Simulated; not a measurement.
# TiMo (Cmmm): reference runs

Reference runs on TiMo: the cell as given and a disturbed copy, then over a range of volumes.

All numbers are computed with an electronic-structure code; they aren't measurements. Logs are shortened: lines on timing, memory, paths and dates and some standing lists are left out, and cuts for length are marked.

### 1 The crystal as given

The structure is orthorhombic, space group Cmmm (No. 65). Conventional cell: a = 3.187 Å, b = 4.721 Å, c = 4.251 Å, α = 90.00°, β = 90.00°, γ = 90.00°. Mo (site symmetry mmm) has 4 Ti at 2.66 Å and 4 Mo at 2.85 Å as nearest neighbours. Around Ti (site symmetry mmm) lie 4 Mo at 2.66 Å and 4 Ti at 2.85 Å.

The cell comes from a database or a generator and needn't be the stable form of this composition.

### 2 Single point, PBE

File input.yaml:

```yaml
crystal:
  lattice:
    - [1.593572, -2.3604228448, 0.0]
    - [1.593572, 2.3604228448, 0.0]
    - [0.0, 0.0, 4.2507215034]
  atoms:
    - { symbol: Mo, position: [0.0, 0.0, 0.0] }
    - { symbol: Ti, position: [0.5, 0.5, 0.5] }
hamiltonian:
  xc: pbe
  pseudopotentials: { kind: paw }
kpoints:
  mp_grid: { grid: [10, 10, 6] }
scf:
  occupations: { method: fermi_dirac, width: 0.05 }
output:
  forces: true
  stress: true
  eigenvalues: true
```

Potentials or basis: built-in PAW.

Command:

```sh
> dft run input.yaml --threads 2 --pin off --max-ram 5120MiB --backend cpu --events-out ev --progress --plain --runs-dir out
```

The log of the run:

```text
Warning: RAYON_NUM_THREADS=2 ignored (pool sized by the plan → 2); use --threads N
Engine: dft, x86_64-unknown-linux-gnu
Pseudopotentials: kind: paw
Pseudopotential: Mo, paw, valence charge 14, recommended cutoff 420 eV (normal), Mo.paw
Pseudopotential: Ti, paw, valence charge 12, recommended cutoff 420 eV (normal), Ti.paw
Functional definition: PBE
  parameter kappa = 0.804
  parameter beta = 0.06672455060314922
  exchange = pbe_x(kappa = kappa, mu = beta*pi^2/3)
  correlation = pbe_c(beta = beta)
Crystal: 2 atoms, lattice volume = 31.978 Å³
Basis set: ecut = 420 eV, 621 PW (Γ), exchange–correlation on 40×40×60 points (8 copies of the dense FFT grid, shifted against one another)
Bands: 17, of which v1, the nominal top of the filled ones, is band 13 counted from 1 (12 counted from 0)
Symmetry: 8 space group operations
Space group: Cmmm (ITA 65), of the structure as read, at distance tolerance 3.2e-5 Å
k-points: 124 of 600
Non-local potential: Mo, projectors of the file, l = 0: 3, l = 1: 2, l = 2: 2, l = 3: 1
Non-local potential: Ti, projectors of the file, l = 0: 3, l = 1: 2, l = 2: 3, l = 3: 1
PAW form: soft (Blöchl's): semilocal exchange-correlation on the pseudo side does not see the compensation charge
PAW one-centre angular grid: Mo, 590 points (default); XC on 64 Gauss nodes
PAW one-centre angular grid: Ti, 590 points (default); XC on 64 Gauss nodes
Initial density: superposition of atomic densities (neutral atoms: chi_scale 0, normalization atom), corrected by the library's trained network
Initial wavefunctions: pseudopotential atomic-orbital guess
Functional: x = pbe(κ = 0.804, μ = 0.2195149727645171), c = pbe(β = 0.06672455060314922)
SCF iter   1: F=—  HF=-7455.855965 eV  |F-HF|=—  |Δ(HF+E_count)|=         —  Δρ=5.78e-3  dr2=2.02e-2  ethr=1.77e-3  ⟨swp⟩=5.0  Hψ=8884  notcnv=0
preconditioner: auto → none  [metal: Δε(μ)=0.012 eV  Ē_g=3.970 eV  σ=0.050 eV  W_gap=0.06  n_scr=6 (ndim 8)  ℏωp=20.8 eV  f_vac=0.000  D(μ)=2.17/eV (n_scr^D=22)  sad-step TF]
SCF iter   2: F=—  HF=-7455.855665 eV  |F-HF|=—  |Δ(HF+E_count)|=   3.00e-4  Δρ=4.62e-3  dr2=1.58e-2  ethr=7.75e-5  ⟨swp⟩=1.0  Hψ=3102  notcnv=0
SCF iter   3: F=—  HF=-7455.854296 eV  |F-HF|=—  |Δ(HF+E_count)|=   1.37e-3  Δρ=8.05e-4  dr2=3.49e-4  ethr=6.07e-5  ⟨swp⟩=1.8  Hψ=2316  notcnv=0
SCF iter   4: F=—  HF=-7455.854248 eV  |F-HF|=—  |Δ(HF+E_count)|=   4.81e-5  Δρ=2.07e-4  dr2=1.94e-5  ethr=1.34e-6  ⟨swp⟩=2.0  Hψ=2720  notcnv=0
SCF iter   5: F=—  HF=-7455.854233 eV  |F-HF|=—  |Δ(HF+E_count)|=   1.46e-5  Δρ=6.49e-5  dr2=1.69e-6  ethr=7.45e-8  ⟨swp⟩=2.1  Hψ=2740  notcnv=0
SCF iter   6: F=-7455.854233 eV  HF=-7455.854233 eV  |F-HF|=1.04e-8  |Δ(HF+E_count)|=   1.28e-7  Δρ=1.09e-5  dr2=2.71e-8  ethr=3.85e-10  ⟨swp⟩=3.1  Hψ=8149  notcnv=0
the search or the solves at the SCF's close seem to have found levels that the self-consistency loop had missed (the run counts 5). By its estimate they hold under 1e-12 electrons; where the run keeps them, the occupations were computed again with them
SCF 1 converged in 6 iterations: F = -7455.854233 eV  dr2 = 2.71e-8
SCF converged after 6 iterations
Free energy (F): -7455.854233 eV
Harris-Foulkes:  -7455.854233 eV  (|F-HF|=1.04e-8)
Internal energy: -7455.836110 eV  (E = F + TS)
E sigma→0 (E₀):  -7455.845171 eV
Entropy (-TS):   -0.018123 eV (-9.061 meV/atom)
Fermi energy:    17.184899 eV
--- Per-component energies (eV) ---
  E_band       = -207.171245
  E_kinetic    = 715.352887
  E_local      = -1587.790849  (includes V_loc(G=0)·N_el)
  E_nonlocal   = 151.586967
  E_hartree    = 590.451368
  E_xc         = -281.457378
  E_vxc        = -351.642128  (∫ρ·V_xc dr)
  E_paw        = -4249.320479  (= ΣΔE_a)
  E_vpaw       = -315.583461  (= ΣTr[D̂ρ^β])
  E_aug_tail   = 0.000161  (compensation charges beyond the density's cutoff)
  E_ewald      = -2794.658788
  E_smearing   = -0.018123  (= −TS)
  E_closure    = 0.000000  (closes the sum)
  Σ components = -7455.854233   (vs F -7455.854233, Δ=0.00e0)
--- Forces (eV/Å), atoms counted from 1 ---
  atom   1  Mo     0.00000000     0.00000000     0.00000000
  atom   2  Ti     0.00000000     0.00000000     0.00000000
  max |Σ_I F_I| component: 3.55e-30 eV/Å
--- Stress (GPa, compression-positive) ---
       -0.141111       0.000000       0.000000
        0.000000      -1.593094       0.000000
        0.000000       0.000000       0.912512
  P = ⅓ Tr σ = -0.2739 GPa (-2.739 kbar)
--- Band table (eV; the first three rows and the last of 124) ---
  k-point 0: bands = ["-43.1290", "-39.1473", "-17.4237", "-16.9285", "-16.7663", "-15.1961", "-15.1853", "-15.1467", "10.8995", "13.4144", "15.4739", "16.7246", "17.1831", "18.2698", "19.5390", "19.5676", "19.9141"]
  k-point 1: bands = ["-43.1280", "-39.1492", "-17.3812", "-16.9202", "-16.7662", "-15.2391", "-15.2071", "-15.1467", "11.2020", "13.5119", "15.5671", "17.0015", "17.2844", "18.1098", "18.8283", "19.4887", "19.7393"]
  k-point 2: bands = ["-43.1260", "-39.1530", "-17.2895", "-16.9033", "-16.7659", "-15.3532", "-15.2293", "-15.1467", "12.0053", "13.6230", "15.7929", "17.2929", "17.7548", "17.7929", "17.8638", "18.9780", "19.3918"]
  k-point 123: bands = ["-42.9865", "-39.0492", "-17.6065", "-17.2019", "-17.0926", "-15.7074", "-15.4433", "-15.3135", "13.9677", "14.4429", "15.6426", "16.0505", "17.2661", "18.3145", "18.4561", "19.1311", "21.1837"]
```

Wall time 3.8 s (2 threads of Intel Xeon at 2.70GHz, shared host); peak memory 0.39 GiB.

What came out:

* Free energy: -7455.8542 eV
* Pressure: -0.3 GPa
* Band gap on the k mesh: none (metal or under the smearing width)

Levels at points of the mesh, in eV from the Fermi level:
```
              k point  band 11  band 12  band 13  band 14  band 15  band 16
   (0.00, 0.00, 0.00)    -1.71    -0.46     0.00     1.08     2.35     2.38
  (0.00, 0.00, -0.50)    -1.25    -0.36     0.36     0.87     1.24     1.53
  (0.00, -0.50, 0.00)    -1.77    -1.34    -0.25     0.12     1.69     2.42
 (0.00, -0.50, -0.50)    -1.80    -1.18     1.55     2.04     2.65     2.68
 (-0.50, -0.50, 0.00)    -3.22    -1.84     0.99     3.24     3.68     3.69
(-0.50, -0.50, -0.50)    -1.54    -1.13     0.08     1.13     1.27     1.95
```

### 3 Single point, PBE (atoms moved at random, drawn with an rms of 0.05 Å)

input.yaml: that of step 2 with these lines changed.

```diff
@@ -6,4 +6,4 @@
   atoms:
-    - { symbol: Mo, position: [0.0, 0.0, 0.0] }
-    - { symbol: Ti, position: [0.5, 0.5, 0.5] }
+    - { symbol: Mo, position: [0.00842, 0.004807, 0.005631] }
+    - { symbol: Ti, position: [0.50073, 0.49163, 0.498879] }
 hamiltonian:
```

Potentials or basis: built-in PAW.

Command:

```sh
> dft run input.yaml --threads 2 --pin off --max-ram 5120MiB --backend cpu --events-out ev --progress --plain --runs-dir out
```

Run time: 7.7 s. Hardware: 2 threads of Intel Xeon at 2.70GHz, shared host; peak memory 0.49 GiB.

The run converged. Its results:

```yaml
Free_energy: -7455.8483 eV
Pressure: -0.2 GPa
Largest_force: 0.264 eV/Å
Band_gap_on_the_k_mesh: none (metal or under the smearing width)
```

Forces in eV/Å, atoms in the order of the input:
```
Mo  -0.205 -0.039 -0.161
Ti   0.205  0.039  0.161
```

Stress tensor (GPa, compression positive):
```
-0.10 -0.02  0.05
-0.02 -1.52  0.02
 0.05  0.02  1.01
```

Levels at points of the mesh, in eV from the Fermi level:
```tsv
k point	band 11	band 12	band 13	band 14	band 15	band 16
(0.00, 0.00, 0.00)	-1.72	-0.46	-0.01	1.08	2.35	2.38
(0.00, 0.00, -0.50)	-1.25	-0.38	0.36	0.86	1.24	1.54
(0.00, -0.50, 0.00)	-1.77	-1.34	-0.25	0.11	1.68	2.42
(0.00, -0.50, -0.50)	-1.80	-1.19	1.55	2.04	2.65	2.68
(-0.50, 0.00, 0.00)	-1.77	-1.34	-0.25	0.11	1.68	2.43
(-0.50, 0.00, -0.50)	-1.80	-1.19	1.55	2.04	2.65	2.68
(-0.50, -0.50, 0.00)	-3.22	-1.84	0.99	3.23	3.67	3.69
(-0.50, -0.50, -0.50)	-1.55	-1.14	0.06	1.05	1.36	1.96
```

### 4 Single point, PBE, 15.03 Å³/atom (volume scaled by 0.94)

File input.yaml:

```yaml
crystal:
  lattice:
    - [1.5610409944, -2.3122374295, 0.0]
    - [1.5610409944, 2.3122374295, 0.0]
    - [0.0, 0.0, 4.1639477367]
  atoms:
    - { symbol: Mo, position: [0.0, 0.0, 0.0] }
    - { symbol: Ti, position: [0.5, 0.5, 0.5] }
hamiltonian:
  xc: pbe
  pseudopotentials: { kind: paw }
kpoints:
  mp_grid: { grid: [10, 10, 6] }
scf:
  occupations: { method: fermi_dirac, width: 0.05 }
output:
  forces: true
  stress: true
  eigenvalues: true
```

Command:

```sh
> dft run input.yaml --threads 2 --pin off --max-ram 5120MiB --backend cpu --events-out ev --progress --plain --runs-dir out
```

It took 2.8 s on 2 threads of Intel Xeon at 2.70GHz, shared host; peak memory 0.38 GiB.

The run converged. Its results:

| Item | Value |
| --- | --- |
| Free energy | -7455.7887 eV |
| Pressure | 11.8 GPa |
| Band gap on the k mesh | none (metal or under the smearing width) |

### 5 Single point, PBE, 15.35 Å³/atom (volume scaled by 0.96)

input.yaml: that of step 4 with these lines changed.

```diff
@@ -2,5 +2,5 @@
   lattice:
-    - [1.5610409944, -2.3122374295, 0.0]
-    - [1.5610409944, 2.3122374295, 0.0]
-    - [0.0, 0.0, 4.1639477367]
+    - [1.5720346031, -2.3285213281, 0.0]
+    - [1.5720346031, 2.3285213281, 0.0]
+    - [0.0, 0.0, 4.1932722785]
   atoms:
@@ -19 +19,5 @@
   eigenvalues: true
+  write_density: true
+  write_potential: true
+  elf: true
+  volumetric_format: npy
```

Command:

```sh
> dft run input.yaml --threads 2 --pin off --max-ram 5120MiB --backend cpu --events-out ev --progress --plain --runs-dir out
```

Run time: 2.7 s. Hardware: 2 threads of Intel Xeon at 2.70GHz, shared host; peak memory 0.39 GiB.

The run converged. Its results:

```
Free energy            : -7455.8268 eV
Pressure               : 7.4 GPa
Band gap on the k mesh : none (metal or under the smearing width)
```

### 6 Single point, PBE, 15.67 Å³/atom (volume scaled by 0.98)

input.yaml: that of step 5 with these lines changed.

```diff
@@ -2,5 +2,5 @@
   lattice:
-    - [1.5720346031, -2.3285213281, 0.0]
-    - [1.5720346031, 2.3285213281, 0.0]
-    - [0.0, 0.0, 4.1932722785]
+    - [1.5828765636, -2.3445806034, 0.0]
+    - [1.5828765636, 2.3445806034, 0.0]
+    - [0.0, 0.0, 4.2221923116]
   atoms:
```

Potentials or basis: built-in PAW.

Command:

```sh
> dft run input.yaml --threads 2 --pin off --max-ram 5120MiB --backend cpu --events-out ev --progress --plain --runs-dir out
```

Run time: 3.3 s. Hardware: 2 threads of Intel Xeon at 2.70GHz, shared host; peak memory 0.39 GiB.

The run converged. Its results:

* Free energy: -7455.8482 eV
* Pressure: 3.4 GPa
* Band gap on the k mesh: none (metal or under the smearing width)

### 7 Single point, PBE, 15.99 Å³/atom

File input.yaml:

```yaml
crystal:
  lattice:
    - [1.593572, -2.3604228448, 0.0]
    - [1.593572, 2.3604228448, 0.0]
    - [0.0, 0.0, 4.2507215034]
  atoms:
    - { symbol: Mo, position: [0.0, 0.0, 0.0] }
    - { symbol: Ti, position: [0.5, 0.5, 0.5] }
hamiltonian:
  xc: pbe
  pseudopotentials: { kind: paw }
kpoints:
  mp_grid: { grid: [10, 10, 6] }
scf:
  occupations: { method: fermi_dirac, width: 0.05 }
output:
  forces: true
  stress: true
  eigenvalues: true
```

Command:

```sh
> dft run input.yaml --threads 2 --pin off --max-ram 5120MiB --backend cpu --events-out ev --progress --plain --runs-dir out
```

It took 4.9 s on 2 threads of Intel Xeon at 2.70GHz, shared host; peak memory 0.39 GiB.

Results (log left out):

- Free energy: -7455.8542 eV
- Pressure: -0.3 GPa
- Band gap on the k mesh: none (metal or under the smearing width)

### 8 Single point, PBE, 16.31 Å³/atom (volume scaled by 1.02)

input.yaml: that of step 7 with these lines changed.

```diff
@@ -2,5 +2,5 @@
   lattice:
-    - [1.593572, -2.3604228448, 0.0]
-    - [1.593572, 2.3604228448, 0.0]
-    - [0.0, 0.0, 4.2507215034]
+    - [1.6041257645, -2.3760552397, 0.0]
+    - [1.6041257645, 2.3760552397, 0.0]
+    - [0.0, 0.0, 4.2788727973]
   atoms:
```

Command:

```sh
> dft run input.yaml --threads 2 --pin off --max-ram 5120MiB --backend cpu --events-out ev --progress --plain --runs-dir out
```

Run time: 2.7 s. Hardware: 2 threads of Intel Xeon at 2.70GHz, shared host; peak memory 0.39 GiB.

The run converged. Its results:

```yaml
Free_energy: -7455.8464 eV
Pressure: -3.6 GPa
Band_gap_on_the_k_mesh: none (metal or under the smearing width)
```

### 9 Single point, PBE, 16.63 Å³/atom (volume scaled by 1.04)

input.yaml: that of step 8 with these lines changed.

```diff
@@ -2,5 +2,5 @@
   lattice:
-    - [1.6041257645, -2.3760552397, 0.0]
-    - [1.6041257645, 2.3760552397, 0.0]
-    - [0.0, 0.0, 4.2788727973]
+    - [1.6145424575, -2.3914846022, 0.0]
+    - [1.6145424575, 2.3914846022, 0.0]
+    - [0.0, 0.0, 4.3066584642]
   atoms:
@@ -19 +19,5 @@
   eigenvalues: true
+  write_density: true
+  write_potential: true
+  elf: true
+  volumetric_format: npy
```

Potentials or basis: built-in PAW.

Command:

```sh
> dft run input.yaml --threads 2 --pin off --max-ram 5120MiB --backend cpu --events-out ev --progress --plain --runs-dir out
```

Run time: 3.5 s. Hardware: 2 threads of Intel Xeon at 2.70GHz, shared host; peak memory 0.39 GiB.

The run converged. Its results:

```
Free energy            : -7455.8260 eV
Pressure               : -6.6 GPa
Band gap on the k mesh : none (metal or under the smearing width)
```

### 10 Single point, PBE, 16.95 Å³/atom (volume scaled by 1.06)

File input.yaml:

```yaml
crystal:
  lattice:
    - [1.6248264447, -2.4067173989, 0.0]
    - [1.6248264447, 2.4067173989, 0.0]
    - [0.0, 0.0, 4.3340901494]
  atoms:
    - { symbol: Mo, position: [0.0, 0.0, 0.0] }
    - { symbol: Ti, position: [0.5, 0.5, 0.5] }
hamiltonian:
  xc: pbe
  pseudopotentials: { kind: paw }
kpoints:
  mp_grid: { grid: [10, 10, 6] }
scf:
  occupations: { method: fermi_dirac, width: 0.05 }
output:
  forces: true
  stress: true
  eigenvalues: true
```

Command:

```sh
> dft run input.yaml --threads 2 --pin off --max-ram 5120MiB --backend cpu --events-out ev --progress --plain --runs-dir out
```

It took 3.8 s on 2 threads of Intel Xeon at 2.70GHz, shared host; peak memory 0.39 GiB.

The run converged. Its results:

```
Free energy            : -7455.7942 eV
Pressure               : -9.3 GPa
Band gap on the k mesh : none (metal or under the smearing width)
```

### 11 Equation of state, PBE

This step only gathers the single runs of the series.

What came out:

- Equilibrium volume: 15.96 Å³/atom
- Bulk modulus at fixed shape and positions: 175 GPa
- Pressure derivative of the bulk modulus: 3.8

Energy against volume, from the lowest point:
```
volume (Å³/atom)  energy (meV/atom)
          15.030              32.78
          15.350              13.70
          15.669               3.03
          15.989               0.00
          16.309               3.90
          16.629              14.11
          16.948              30.03
```

Caveat: the cell was scaled at fixed shape and fractional positions, which overstates the stiffness of a crystal with free parameters, most of all of layers and chains.

### 12 The runs side by side

| task | cell | gap on the mesh (eV) | pressure (GPa) |
| --- | --- | --- | --- |
| single point | as given | none | -0.3 |
| single point | atoms moved at random, drawn with an rms of 0.05 Å | none | -0.2 |
| equation of state | as given | - | - |

Alike in all rows: level PBE; potentials or basis built-in PAW; no spin polarisation; k mesh 10 × 10 × 6; cutoff (eV) 420; smearing fermi-dirac 0.05 eV.

Caveats: the cell was scaled at fixed shape and fractional positions, which overstates the stiffness of a crystal with free parameters, most of all of layers and chains (some runs).

Total energies depend on the potentials used, so only differences within one code and one set of settings carry meaning.
